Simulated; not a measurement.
**TaS2: frozen-core PAW against all-electron methods**

```yaml
crystal:
  lattice:
    - [1.66881, 0.96349, 6.20185]
    - [-1.66881, 0.96349, 6.20185]
    - [0.00000, -1.92698, 6.20185]
  atoms:
    - { symbol: Ta, position: [0.16675, 0.16675, 0.16675] }
    - { symbol: S, position: [0.58181, 0.58181, 0.58181] }
    - { symbol: S, position: [0.41845, 0.41845, 0.41845] }
```

Atom numbers follow the list: Ta1, S2, S3.

The cell is the one relaxed in the Materials Project (mp-10014), not relaxed further here; entries there can be hypothetical. The listed cell was then made from it by scaling, straining or moving an atom.

Spin polarisation is left out, and whether a magnetic state lies lower isn't shown here.

Spin–orbit coupling is left out, though it moves levels of the heavy atoms by tenths of an eV or more.

Methods: DFT, LDA, PAW with the program's default frozen-core files, scalar-relativistic; DFT, LDA, all-electron LAPW, scalar-relativistic.

For PAW: a Γ-centred 13×13×13 k mesh, Fermi–Dirac smearing of 0.03 eV, cutoff 420 eV, no spin polarisation; the PAW files were made with PBE, and the program remakes their frozen cores for this functional. LAPW targets a basis error of 1 meV/atom. The runs share mesh, smearing and spin set-up. Plane-wave (PAW) pressures include the program's estimate of the Pulay term.

Stress and pressure are positive in compression.

PAW results:

```tsv
quantity	PAW
pressure (GPa)	-2.92
stress xx (GPa)	-4.64
stress zz (GPa)	0.52
force on Ta1, z (eV/Å)	-0.018
force on S2, z (eV/Å)	0.272
force on S3, z (eV/Å)	-0.254
```

(1) What does all-electron LAPW give for the same quantities?

## Answers

(1) 
```csv
quantity,LAPW
pressure (GPa),-2.91
stress xx (GPa),-4.62
stress zz (GPa),0.51
"force on Ta1, z (eV/Å)",-0.018
"force on S2, z (eV/Å)",0.269
"force on S3, z (eV/Å)",-0.252
```

Of two timed runs behind this (inputs of 3 atoms), the shorter needed 38 s of wall time and the longer 5.1 min, on one thread of Arm Neoverse V2. Launch command: `dft run input.yaml --threads 1 --pin off --max-ram 6144MiB --backend cpu --events-out ev --progress --plain --runs-dir out`. The hosts were shared with other jobs. The program was a development build.
